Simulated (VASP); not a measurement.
# SiO2 (Cristobalite) (P4_12_12) in VASP: settings compared, part 2 of 2

VASP 6.6.1. Earlier steps stand in the parts before.

### 3 Atomic charges, PBEsol

INCAR

```
SYSTEM = SiO2
PREC     = Accurate       ! precision mode
ENCUT    = 520            ! plane-wave cutoff, eV
EDIFF    = 1E-7           ! SCF threshold, eV
ISMEAR   = 0              ! smearing method
SIGMA    = 0.02           ! smearing width, eV
LREAL    = .FALSE.        ! projectors in reciprocal space
LASPH    = .TRUE.         ! aspherical terms in the spheres
NELM     = 60             ! most SCF steps
ALGO     = Normal         ! electronic algorithm
ISIF     = 2              ! what is computed and relaxed
LWAVE    = .FALSE.        ! write WAVECAR
LCHARG   = .FALSE.        ! write CHGCAR
GGA      = PS             ! functional
LORBIT   = 10             ! projections on sites
```

KPOINTS

```
regular mesh
0
G
  5 5 3
  0 0 0
```

POSCAR

```
SiO2
1.0
    4.9820000000      0.0000000000      0.0000000000
    0.0000000000      4.9820000000      0.0000000000
    0.0000000000      0.0000000000      6.9630000000
Si O
4 8
Direct
    0.7989700000      0.2010300000      0.7500000000
    0.7010300000      0.7010300000      0.5000000000
    0.2010300000      0.7989700000      0.2500000000
    0.2989700000      0.2989700000      0.0000000000
    0.1034700000      0.2398900000      0.8218700000
    0.2601100000      0.6034700000      0.0718700000
    0.8965300000      0.7601100000      0.3218700000
    0.7398900000      0.3965300000      0.5718700000
    0.6034700000      0.2601100000      0.9281300000
    0.7601100000      0.8965300000      0.6781300000
    0.3965300000      0.7398900000      0.4281300000
    0.2398900000      0.1034700000      0.1781300000
```

Potentials or basis: VASP PAW PBE potentials, release 64 (Si, O).

On the command line:

```console
> cat potpaw_PBE.64/Si/POTCAR potpaw_PBE.64/O/POTCAR > POTCAR
> mpirun -np 1 vasp_std > vasp.out
```

Run time: 2 min. Hardware: 1 thread of Intel Xeon Platinum 8175M at 2.50GHz (Skylake/Cascade Lake), shared host; peak memory 0.28 GiB.

Results (log left out):

```yaml
Free_energy: -98.6251 eV
Pressure: 4.5 GPa
Largest_force: 0.321 eV/Å
Band_gap_on_the_k_mesh: 5.71 eV, direct
Valence_electrons_inside_the_program's_atomic_spheres: Si 1.68; O 5.25
```

Forces in eV/Å, atoms in the order of the input:
```
Si   0.114 -0.114  0.000
Si  -0.114 -0.114  0.000
Si  -0.114  0.114  0.000
Si   0.114  0.114  0.000
O    0.039 -0.069 -0.311
O    0.069  0.039 -0.311
O   -0.039  0.069 -0.311
O   -0.069 -0.039 -0.311
O    0.039  0.069  0.311
O    0.069 -0.039  0.311
O   -0.039 -0.069  0.311
O   -0.069  0.039  0.311
```

Stress tensor (GPa, compression positive):
```
4.29 0.00 0.00
0.00 4.29 0.00
0.00 0.00 4.93
```

Levels at points of the mesh, in eV from the valence-band top:
| k point | band 28 | band 29 | band 30 | band 31 | band 32 | band 33 | band 34 | band 35 | band 36 | band 37 |
| --- | --- | --- | --- | --- | --- | --- | --- | --- | --- | --- |
| (0.00, 0.00, 0.00) | -1.19 | -0.66 | -0.26 | -0.26 | 0.00 | 5.71 | 8.76 | 8.76 | 9.18 | 9.18 |

Caveat: the PAW data sets were made with another functional, which shifts forces and pressure a little; an odd mesh through Γ misses points on the zone boundary, where band edges often lie; the cell was measured hot, at 340 K. Expect the measured gap to be larger: semilocal functionals such as PBEsol lack the derivative discontinuity.

### 4 Electron localisation function, PBEsol

INCAR

```
SYSTEM = SiO2
PREC = Accurate
ENCUT = 520
EDIFF = 1E-6
ISMEAR = 0
SIGMA = 0.02
LREAL = .False.
LASPH = .True.
NELM = 100
ALGO = Normal
ISIF = 2
LWAVE = .False.
LCHARG = .True.
GGA = PS
LELF = .True.
```

KPOINTS

```
regular mesh
0
Gamma
  5 5 3
  0 0 0
```

POSCAR is that of step 3.

On the command line:

```console
> cat potpaw_PBE.64/Si/POTCAR potpaw_PBE.64/O/POTCAR > POTCAR
> mpirun -np 1 vasp_std > vasp.out
```

It took 2.2 min on 1 thread of Intel Xeon Platinum 8175M at 2.50GHz (Skylake/Cascade Lake), shared host; peak memory 0.29 GiB.

The run converged. Its results:

* Free energy: -98.6251 eV
* Pressure: 4.5 GPa
* Largest force: 0.321 eV/Å
* Band gap on the k mesh: 5.71 eV, direct

Forces in eV/Å, atoms in the order of the input:
```
Si   0.114 -0.114  0.000
Si  -0.114 -0.114  0.000
Si  -0.114  0.114  0.000
Si   0.114  0.114  0.000
O    0.039 -0.069 -0.311
O    0.069  0.039 -0.311
O   -0.039  0.069 -0.311
O   -0.069 -0.039 -0.311
O    0.039  0.069  0.311
O    0.069 -0.039  0.311
O   -0.039 -0.069  0.311
O   -0.069  0.039  0.311
```

Stress tensor (GPa, compression positive):
```
4.29 0.00 0.00
0.00 4.29 0.00
0.00 0.00 4.93
```

Levels at points of the mesh, in eV from the valence-band top:
```csv
k point,band 29,band 30,band 31,band 32,band 33,band 34,band 35,band 36
"(0.00, 0.00, 0.00)",-0.66,-0.26,-0.26,0.00,5.71,8.76,8.76,9.18
```

Caveat: the PAW data sets were made with another functional, which shifts forces and pressure a little; an odd mesh through Γ misses points on the zone boundary, where band edges often lie; the cell was measured hot, at 340 K.

### 5 Relaxation of cell and atoms, PBE+D3(BJ)

INCAR

```
  ALGO = Normal
  EDIFF = 1E-6
  EDIFFG = -0.01
  ENCUT = 600
  GGA = PE
  IBRION = 2
  ISIF = 3
  ISMEAR = 0
  IVDW = 12
  KPAR = 4
  LASPH = T
  LCHARG = F
  LREAL = F
  LWAVE = F
  NELM = 100
  NSW = 40
  PREC = Accurate
  SIGMA = 0.02
```

KPOINTS

```
k-points
0
Gamma
  6 6 4
```

POSCAR is that of step 4.

On the command line:

```console
> cat potpaw_PBE.64/Si/POTCAR potpaw_PBE.64/O/POTCAR > POTCAR
> mpirun -np 4 vasp_std > vasp.out
```

It took 22 min on 4 MPI ranks of Intel Xeon Platinum 8488C (Sapphire Rapids), shared host; peak memory 0.41 GiB.

It converged, with:

| Property | Result |
| --- | --- |
| Free energy | -96.4012 eV |
| Relaxed volume | 13.73 Å³/atom |
| Relaxed cell | a = 4.931 Å, b = 4.931 Å, c = 6.779 Å, α = 90.00°, β = 90.00°, γ = 90.00° |
| Space group after relaxing (to 0.05 Å) | P4_12_12 (No. 92) |
| Energy gained by relaxing | 10.2 meV/atom |
| Ionic steps | 38 |
| Pressure after relaxing | 0.0 GPa |
| Largest force after relaxing | 0.009 eV/Å |
| Band gap on the k mesh | 5.66 eV, direct |
| Dispersion energy per atom | -0.128 eV |

Forces in eV/Å, atoms in the order of the input:
```
Si   0.003 -0.003  0.000
Si  -0.003 -0.003  0.000
Si  -0.003  0.003  0.000
Si   0.003  0.003  0.000
O   -0.005  0.005 -0.005
O   -0.005 -0.005 -0.005
O    0.005 -0.005 -0.005
O    0.005  0.005 -0.005
O   -0.005 -0.005  0.005
O   -0.005  0.005  0.005
O    0.005  0.005  0.005
O    0.005 -0.005  0.005
```

Stress tensor (GPa, compression positive):
```
-0.07  0.00  0.00
 0.00 -0.07  0.00
 0.00  0.00  0.04
```

Step by step:
| step | energy change (eV) | largest force (eV/Å) | pressure (GPa) | volume (Å³) |
| --- | --- | --- | --- | --- |
| 1 | 0.0000 | 0.4074 | 4.68 | 172.82 |
| 2 | 0.0893 | 0.6056 | -6.06 | 183.56 |
| 3 | -0.0730 | 0.1535 | 0.03 | 177.00 |
| 4 | -0.0730 | 0.1512 | 0.11 | 176.92 |
| 5 | -0.0658 | 0.3838 | -0.58 | 177.45 |
| 6 | -0.0751 | 0.0604 | -0.11 | 177.09 |
| 7 | -0.0766 | 0.0521 | -0.18 | 176.95 |
| 8 | -0.0805 | 0.0343 | -0.35 | 176.54 |
| 9 | -0.0855 | 0.0601 | -0.72 | 175.72 |
| 10 | -0.0846 | 0.1668 | -1.50 | 174.07 |
| 11 | -0.0871 | 0.1001 | -1.02 | 175.03 |
| 12 | -0.0876 | 0.0966 | -0.99 | 174.90 |
| 13 | -0.0893 | 0.0856 | -0.85 | 174.53 |
| 14 | -0.0918 | 0.0680 | -0.58 | 173.79 |
| 15 | -0.0944 | 0.1291 | -0.05 | 172.32 |
| 16 | -0.0944 | 0.1500 | 0.15 | 171.83 |
| 17 | -0.0957 | 0.1032 | 0.21 | 171.51 |
| 18 | -0.0975 | 0.1521 | 0.35 | 170.69 |
| 19 | -0.0997 | 0.1290 | 0.25 | 170.47 |
| 20 | -0.1050 | 0.0623 | -0.10 | 169.80 |
| 21 | -0.1088 | 0.1063 | -0.81 | 168.48 |
| 22 | -0.1102 | 0.0815 | -0.79 | 168.08 |
| 23 | -0.1130 | 0.0548 | -0.72 | 166.87 |
| 24 | -0.1126 | 0.1418 | -0.58 | 164.48 |
| 25 | -0.1138 | 0.0754 | -0.63 | 165.72 |
| 26 | -0.1154 | 0.0597 | -0.34 | 165.40 |
| 27 | -0.1167 | 0.0562 | 0.30 | 164.74 |
| 28 | -0.1177 | 0.0488 | 0.30 | 164.70 |
| 29 | -0.1197 | 0.0796 | 0.29 | 164.57 |
| 30 | -0.1178 | 0.2056 | 0.25 | 164.31 |
| 31 | -0.1199 | 0.1098 | 0.27 | 164.51 |
| 32 | -0.1208 | 0.0677 | 0.17 | 164.56 |
| 33 | -0.1212 | 0.0480 | 0.04 | 164.62 |
| 34 | -0.1213 | 0.0429 | 0.02 | 164.65 |
| 35 | -0.1217 | 0.0279 | -0.03 | 164.72 |
| 36 | -0.1220 | 0.0238 | -0.14 | 164.86 |
| 37 | -0.1220 | 0.0244 | -0.17 | 164.90 |
| 38 | -0.1221 | 0.0091 | -0.04 | 164.80 |

Final structure:
```yaml
crystal:
  lattice:
    - [4.93074, 0.00000, 0.00000]
    - [0.00000, 4.93074, 0.00000]
    - [0.00000, 0.00000, 6.77850]
  atoms:
    - { symbol: Si, position: [0.81165, 0.18835, 0.75000] }
    - { symbol: Si, position: [0.68835, 0.68835, 0.50000] }
    - { symbol: Si, position: [0.18835, 0.81165, 0.25000] }
    - { symbol: Si, position: [0.31165, 0.31165, 0.00000] }
    - { symbol: O, position: [0.12791, 0.23392, 0.80884] }
    - { symbol: O, position: [0.26608, 0.62791, 0.05884] }
    - { symbol: O, position: [0.87209, 0.76608, 0.30884] }
    - { symbol: O, position: [0.73392, 0.37209, 0.55884] }
    - { symbol: O, position: [0.62791, 0.26608, 0.94116] }
    - { symbol: O, position: [0.76608, 0.87209, 0.69116] }
    - { symbol: O, position: [0.37209, 0.73392, 0.44116] }
    - { symbol: O, position: [0.23392, 0.12791, 0.19116] }
```

Levels at points of the mesh, in eV from the valence-band top:
| k point | band 29 | band 30 | band 31 | band 32 | band 33 | band 34 | band 35 | band 36 |
| --- | --- | --- | --- | --- | --- | --- | --- | --- |
| (0.00, 0.00, 0.00) | -0.72 | -0.41 | -0.41 | 0.00 | 5.66 | 8.78 | 8.78 | 9.35 |
| (0.50, 0.00, 0.00) | -0.68 | -0.68 | -0.50 | -0.50 | 7.75 | 7.75 | 9.20 | 9.20 |
| (0.50, 0.50, 0.00) | -0.57 | -0.57 | -0.50 | -0.50 | 8.66 | 8.66 | 8.68 | 8.68 |
| (0.00, 0.00, 0.50) | -0.61 | -0.61 | -0.37 | -0.37 | 6.99 | 6.99 | 9.24 | 9.24 |
| (0.50, 0.00, 0.50) | -0.89 | -0.89 | -0.22 | -0.22 | 8.03 | 8.03 | 9.15 | 9.15 |
| (0.50, 0.50, 0.50) | -0.53 | -0.53 | -0.53 | -0.53 | 9.11 | 9.11 | 9.11 | 9.11 |

### 6 Summary

```tsv
task	level	cell	k mesh	cutoff (eV)	ladder	gap on the mesh (eV)	pressure (GPa)	largest force (eV/Å)
atomic charges	PBEsol	as given	5 × 5 × 3	520	-	5.71	4.5	0.32
electron localisation function	PBEsol	as given	5 × 5 × 3	520	-	5.71	4.5	0.32
relaxation of cell and atoms	PBE+D3(BJ)	relaxed	6 × 6 × 4	600	gaps	5.66	0.0	0.01
```

Alike in all rows: potentials or basis VASP PAW PBE potentials, release 64 (Si, O); no spin polarisation; smearing gaussian 0.02 eV.

Caveats: the PAW data sets were made with another functional, which shifts forces and pressure a little (some runs); an odd mesh through Γ misses points on the zone boundary, where band edges often lie (some runs); the cell was measured hot, at 340 K (some runs).

Absolute energies hang on the potentials; compare differences alone.
